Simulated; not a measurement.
# BiO (R3m): reference runs

Reference runs on BiO: the cell as given and a disturbed copy.

Program: an electronic-structure code. These are calculated values, not measurements. Logs are shortened: lines on timing, memory, paths and dates and some standing lists are left out, and cuts for length are marked.

### 1 Starting point

The structure is trigonal, space group R3m (No. 160). The conventional cell has a = 4.000 Å, b = 4.000 Å, c = 9.367 Å, α = 90.00°, β = 90.00°, γ = 120.00°. Bi (site symmetry 3m) is surrounded by 4 O at 2.41 to 2.44 Å. O (site symmetry 3m) is surrounded by 4 Bi at 2.41 to 2.44 Å.

The cell comes from a database or a generator and needn't be the stable form of this composition.

### 2 Single point, PBE

The input, input.yaml:

```yaml
crystal:
  lattice:
    - [1.9998985427, 1.154641962, 3.1223286876]
    - [-1.9998985427, 1.154641962, 3.1223286876]
    - [0.0, -2.309283924, 3.1223286876]
  atoms:
    - { symbol: Bi, position: [0.007272, 0.007272, 0.007272] }
    - { symbol: O, position: [0.267728, 0.267728, 0.267728] }
hamiltonian:
  xc: pbe
  pseudopotentials: { kind: paw }
kpoints:
  mp_grid: { grid: [8, 8, 8] }
scf:
  occupations: { method: fermi_dirac, width: 0.05 }
output:
  forces: true
  stress: true
  eigenvalues: true
```

Potentials or basis: built-in PAW.

The run is started by

```sh
$ dft run input.yaml --threads 2 --pin off --max-ram 5120MiB --backend cpu --events-out ev --progress --plain --runs-dir out
```

The log of the run:

```text
Warning: RAYON_NUM_THREADS=2 ignored (pool sized by the plan → 2); use --threads N
Engine: dft, aarch64-unknown-linux-gnu
Pseudopotentials: kind: paw
Pseudopotential: Bi, paw, valence charge 15, recommended cutoff 420 eV (normal), Bi.paw
Pseudopotential: O, paw, valence charge 6, recommended cutoff 420 eV (normal), O.paw
Functional definition: PBE
  parameter kappa = 0.804
  parameter beta = 0.06672455060314922
  exchange = pbe_x(kappa = kappa, mu = beta*pi^2/3)
  correlation = pbe_c(beta = beta)
Crystal: 2 atoms, lattice volume = 43.260 Å³
Basis set: ecut = 420 eV, 857 PW (Γ), exchange–correlation on 54×54×54 points (8 copies of the dense FFT grid, shifted against one another)
Bands: 15, of which v1, the nominal top of the filled ones, is band 11 counted from 1 (10 counted from 0)
Symmetry: 6 space group operations
Space group: R3m (ITA 160), of the structure as read, at distance tolerance 3.5e-5 Å
k-points: 65 of 512 (time reversal used)
Non-local potential: Bi, projectors of the file, l = 0: 2, l = 1: 2, l = 2: 2, l = 3: 2
Non-local potential: O, projectors of the file, l = 0: 2, l = 1: 2, l = 2: 1
PAW form: soft (Blöchl's): semilocal exchange-correlation on the pseudo side does not see the compensation charge
PAW one-centre angular grid: Bi, 590 points (default); XC on 64 Gauss nodes
PAW one-centre angular grid: O, 110 points (default); XC on 64 Gauss nodes
Initial density: superposition of atomic densities (neutral atoms: chi_scale 0, normalization atom), corrected by the library's trained network
Initial wavefunctions: pseudopotential atomic-orbital guess
Functional: x = pbe(κ = 0.804, μ = 0.2195149727645171), c = pbe(β = 0.06672455060314922)
SCF iter   1: F=—  HF=-12962.530309 eV  |F-HF|=—  |Δ(HF+E_count)|=         —  Δρ=8.73e-3  dr2=4.13e-2  ethr=1.77e-3  ⟨swp⟩=5.9  Hψ=5156  notcnv=0
preconditioner: auto → LDOS  [metal: Δε(μ)=0.106 eV  Ē_g=20.124 eV  σ=0.050 eV  W_gap=0.48  n_scr=14 (ndim 8)  ℏωp=25.9 eV  f_vac=0.027  D(μ)=1.20/eV (n_scr^D=8)  β→1.0]
SCF iter   2: F=—  HF=-12962.522480 eV  |F-HF|=—  |Δ(HF+E_count)|=   7.83e-3  Δρ=1.67e-3  dr2=8.20e-4  ethr=1.97e-4  ⟨swp⟩=2.0  Hψ=1754  notcnv=0  defer=1
SCF iter   3: F=—  HF=-12962.522347 eV  |F-HF|=—  |Δ(HF+E_count)|=   1.33e-4  Δρ=7.94e-4  dr2=2.62e-4  ethr=3.90e-6  ⟨swp⟩=2.0  Hψ=1653  notcnv=0  defer=1
SCF iter   4: F=—  HF=-12962.522298 eV  |F-HF|=—  |Δ(HF+E_count)|=   4.92e-5  Δρ=3.61e-4  dr2=5.24e-5  ethr=1.25e-6  ⟨swp⟩=2.2  Hψ=1367  notcnv=0  defer=1
SCF iter   5: F=—  HF=-12962.522302 eV  |F-HF|=—  |Δ(HF+E_count)|=   4.66e-6  Δρ=8.47e-5  dr2=4.06e-6  ethr=2.50e-7  ⟨swp⟩=2.4  Hψ=1645  notcnv=0  defer=1
SCF iter   6: F=—  HF=-12962.522302 eV  |F-HF|=—  |Δ(HF+E_count)|=   3.54e-7  Δρ=1.86e-5  dr2=1.74e-7  ethr=1.93e-8  ⟨swp⟩=2.1  Hψ=1657  notcnv=0  defer=1
SCF iter   7: F=-12962.522302 eV  HF=-12962.522302 eV  |F-HF|=6.95e-9  |Δ(HF+E_count)|=   1.77e-9  Δρ=3.82e-6  dr2=6.09e-9  ethr=4.76e-10  ⟨swp⟩=6.1  Hψ=4441  notcnv=0
SCF 1 converged in 7 iterations: F = -12962.522302 eV  dr2 = 6.09e-9
SCF converged after 7 iterations
Free energy (F): -12962.522302 eV
Harris-Foulkes:  -12962.522302 eV  (|F-HF|=6.95e-9)
Internal energy: -12962.511123 eV  (E = F + TS)
E sigma→0 (E₀):  -12962.516712 eV
Entropy (-TS):   -0.011179 eV (-5.590 meV/atom)
Fermi energy:    10.003781 eV
--- Per-component energies (eV) ---
  E_band       = -118.053299
  E_kinetic    = 473.867635
  E_local      = -1893.139937  (includes V_loc(G=0)·N_el)
  E_nonlocal   = 610.381738
  E_hartree    = 624.841679
  E_xc         = -225.212175
  E_vxc        = -238.276311  (∫ρ·V_xc dr)
  E_paw        = -10819.868137  (= ΣΔE_a)
  E_vpaw       = -320.571911  (= ΣTr[D̂ρ^β])
  E_aug_tail   = 0.001811  (compensation charges beyond the density's cutoff)
  E_ewald      = -1733.383738
  E_smearing   = -0.011179  (= −TS)
  E_closure    = -0.000000  (closes the sum)
  Σ components = -12962.522302   (vs F -12962.522302, Δ=0.00e0)
--- Forces (eV/Å), atoms counted from 1 ---
  atom   1  Bi    -0.00000000     0.00000000     0.01380759
  atom   2  O     -0.00000000    -0.00000000    -0.01380032
  max |Σ_I F_I| component: 7.27e-6 eV/Å
--- Stress (GPa, compression-positive) ---
        0.424632       0.000000      -0.000000
        0.000000       0.424632       0.000000
       -0.000000      -0.000000       0.405152
  P = ⅓ Tr σ = 0.4181 GPa (4.181 kbar)
--- Band table (eV; the first three rows and the last of 65) ---
  k-point 0: bands = ["-13.9006", "-13.9006", "-13.8814", "-13.8615", "-13.8615", "-9.6718", "-0.3610", "5.6155", "5.6155", "5.8729", "12.0889", "12.0889", "12.3898", "15.3428", "19.9036"]
  k-point 1: bands = ["-13.9093", "-13.8967", "-13.8785", "-13.8616", "-13.8602", "-9.5819", "-0.5139", "5.5312", "5.6370", "5.7961", "11.2652", "12.2256", "12.4118", "16.4540", "19.3238"]
  k-point 2: bands = ["-13.9319", "-13.8906", "-13.8765", "-13.8581", "-13.8501", "-9.3513", "-0.8988", "5.3408", "5.5791", "5.6341", "10.3952", "12.4759", "12.5133", "16.9993", "18.9497"]
  k-point 64: bands = ["-13.9665", "-13.8915", "-13.8915", "-13.8314", "-13.8314", "-8.9441", "-1.0966", "4.8368", "5.0898", "5.0898", "10.3874", "12.2753", "12.2753", "16.3023", "19.6504"]
```

It took 1.7 s on 2 threads of Arm Neoverse V2, shared host; peak memory 0.34 GiB.

What came out:

| Property | Result |
| --- | --- |
| Free energy | -12962.5223 eV |
| Pressure | 0.4 GPa |
| Largest force | 0.014 eV/Å |
| Band gap on the k mesh | none (metal or under the smearing width) |

Forces on the atoms (eV/Å):
```
Bi   0.000  0.000  0.014
O    0.000  0.000 -0.014
```

Caveat: spin-orbit coupling is left out, which moves the levels of the heavy elements; an odd number of electrons without spin polarisation forces a metal; a magnetic or distorted state may lie lower.

### 3 Single point, PBE (atoms moved at random, drawn with an rms of 0.05 Å)

input.yaml, as its differences from that of step 2:

```diff
@@ -6,4 +6,4 @@
   atoms:
-    - { symbol: Bi, position: [0.007272, 0.007272, 0.007272] }
-    - { symbol: O, position: [0.267728, 0.267728, 0.267728] }
+    - { symbol: Bi, position: [0.012752, 0.01341, -0.003835] }
+    - { symbol: O, position: [0.269908, 0.273403, 0.260406] }
 hamiltonian:
```

Potentials or basis: built-in PAW.

The run is started by

```sh
$ dft run input.yaml --threads 2 --pin off --max-ram 5120MiB --backend cpu --events-out ev --progress --plain --runs-dir out
```

The log of the run:

```text
Warning: RAYON_NUM_THREADS=2 ignored (pool sized by the plan → 2); use --threads N
[... 9 set-up lines as earlier in the session ...]
Crystal: 2 atoms, lattice volume = 43.260 Å³
Basis set: ecut = 420 eV, 857 PW (Γ), exchange–correlation on 54×54×54 points (8 copies of the dense FFT grid, shifted against one another)
Bands: 15, of which v1, the nominal top of the filled ones, is band 11 counted from 1 (10 counted from 0)
Symmetry: 1 space group operations
Space group: P1 (ITA 1), of the structure as read, at distance tolerance 3.5e-5 Å
k-points: 260 of 512 (time reversal used)
[... 8 set-up lines as earlier in the session ...]
SCF iter   1: F=—  HF=-12962.530185 eV  |F-HF|=—  |Δ(HF+E_count)|=         —  Δρ=8.71e-3  dr2=4.12e-2  ethr=1.77e-3  ⟨swp⟩=5.9  Hψ=20652  notcnv=0
preconditioner: auto → LDOS  [metal: Δε(μ)=0.085 eV  Ē_g=20.124 eV  σ=0.050 eV  W_gap=0.40  n_scr=14 (ndim 8)  ℏωp=25.9 eV  f_vac=0.027  D(μ)=1.21/eV (n_scr^D=8)  β→1.0]
SCF iter   2: F=—  HF=-12962.522369 eV  |F-HF|=—  |Δ(HF+E_count)|=   7.82e-3  Δρ=1.66e-3  dr2=8.20e-4  ethr=1.96e-4  ⟨swp⟩=2.0  Hψ=7019  notcnv=0  defer=1
SCF iter   3: F=—  HF=-12962.522240 eV  |F-HF|=—  |Δ(HF+E_count)|=   1.29e-4  Δρ=8.04e-4  dr2=2.70e-4  ethr=3.91e-6  ⟨swp⟩=2.0  Hψ=6633  notcnv=0  defer=1
SCF iter   4: F=—  HF=-12962.522186 eV  |F-HF|=—  |Δ(HF+E_count)|=   5.37e-5  Δρ=3.39e-4  dr2=4.75e-5  ethr=1.28e-6  ⟨swp⟩=2.5  Hψ=5885  notcnv=0  defer=1
SCF iter   5: F=—  HF=-12962.522186 eV  |F-HF|=—  |Δ(HF+E_count)|=   4.66e-7  Δρ=7.70e-5  dr2=3.38e-6  ethr=2.26e-7  ⟨swp⟩=2.4  Hψ=6693  notcnv=0  defer=1
SCF iter   6: F=—  HF=-12962.522186 eV  |F-HF|=—  |Δ(HF+E_count)|=   2.18e-7  Δρ=1.68e-5  dr2=1.42e-7  ethr=1.61e-8  ⟨swp⟩=2.1  Hψ=6662  notcnv=0  defer=1
SCF iter   7: F=-12962.522186 eV  HF=-12962.522186 eV  |F-HF|=6.83e-9  |Δ(HF+E_count)|=   4.15e-9  Δρ=3.66e-6  dr2=5.83e-9  ethr=4.76e-10  ⟨swp⟩=6.0  Hψ=17603  notcnv=0
SCF 1 converged in 7 iterations: F = -12962.522186 eV  dr2 = 5.83e-9
SCF converged after 7 iterations
Free energy (F): -12962.522186 eV
Harris-Foulkes:  -12962.522186 eV  (|F-HF|=6.83e-9)
Internal energy: -12962.510972 eV  (E = F + TS)
E sigma→0 (E₀):  -12962.516579 eV
Entropy (-TS):   -0.011214 eV (-5.607 meV/atom)
Fermi energy:    10.003377 eV
--- Per-component energies (eV) ---
  E_band       = -118.053467
  E_kinetic    = 473.870079
  E_local      = -1893.168861  (includes V_loc(G=0)·N_el)
  E_nonlocal   = 610.382247
  E_hartree    = 624.855363
  E_xc         = -225.212117
  E_vxc        = -238.276332  (∫ρ·V_xc dr)
  E_paw        = -10819.869231  (= ΣΔE_a)
  E_vpaw       = -320.573138  (= ΣTr[D̂ρ^β])
  E_aug_tail   = 0.001812  (compensation charges beyond the density's cutoff)
  E_ewald      = -1733.370265
  E_smearing   = -0.011214  (= −TS)
  E_closure    = -0.000000  (closes the sum)
  Σ components = -12962.522186   (vs F -12962.522186, Δ=0.00e0)
--- Forces (eV/Å), atoms counted from 1 ---
  atom   1  Bi    -0.00596203    -0.01499461     0.01415756
  atom   2  O      0.00596048     0.01499028    -0.01415216
  max |Σ_I F_I| component: 5.39e-6 eV/Å
--- Stress (GPa, compression-positive) ---
        0.341819      -0.035040      -0.047648
       -0.035040       0.520608      -0.109907
       -0.047648      -0.109907       0.405830
  P = ⅓ Tr σ = 0.4228 GPa (4.228 kbar)
--- Band table (eV; the first three rows and the last of 260) ---
  k-point 0: bands = ["-13.9020", "-13.8994", "-13.8814", "-13.8620", "-13.8610", "-9.6719", "-0.3607", "5.5872", "5.6423", "5.8739", "12.0617", "12.1168", "12.3905", "15.3427", "19.8920"]
  k-point 1: bands = ["-13.9107", "-13.8955", "-13.8783", "-13.8620", "-13.8598", "-9.5811", "-0.5201", "5.5528", "5.6216", "5.7952", "11.2919", "12.2021", "12.4115", "16.4573", "19.3333"]
  k-point 2: bands = ["-13.9333", "-13.8896", "-13.8760", "-13.8583", "-13.8499", "-9.3480", "-0.9197", "5.3608", "5.5796", "5.6364", "10.4136", "12.4734", "12.5068", "17.0049", "18.9368"]
  k-point 259: bands = ["-13.9666", "-13.8916", "-13.8913", "-13.8317", "-13.8310", "-8.9443", "-1.0962", "4.8366", "5.0558", "5.1240", "10.3872", "12.2151", "12.3363", "16.3022", "19.6164"]
```

Run time: 6.3 s. Hardware: 2 threads of Arm Neoverse V2, shared host; peak memory 0.45 GiB.

Results:

| Item | Value |
| --- | --- |
| Free energy | -12962.5222 eV |
| Pressure | 0.4 GPa |
| Largest force | 0.021 eV/Å |
| Band gap on the k mesh | none (metal or under the smearing width) |

Forces in eV/Å, atoms in the order of the input:
```
Bi  -0.006 -0.015  0.014
O    0.006  0.015 -0.014
```

Caveat: spin-orbit coupling is left out, which moves the levels of the heavy elements; an odd number of electrons without spin polarisation forces a metal; a magnetic or distorted state may lie lower.
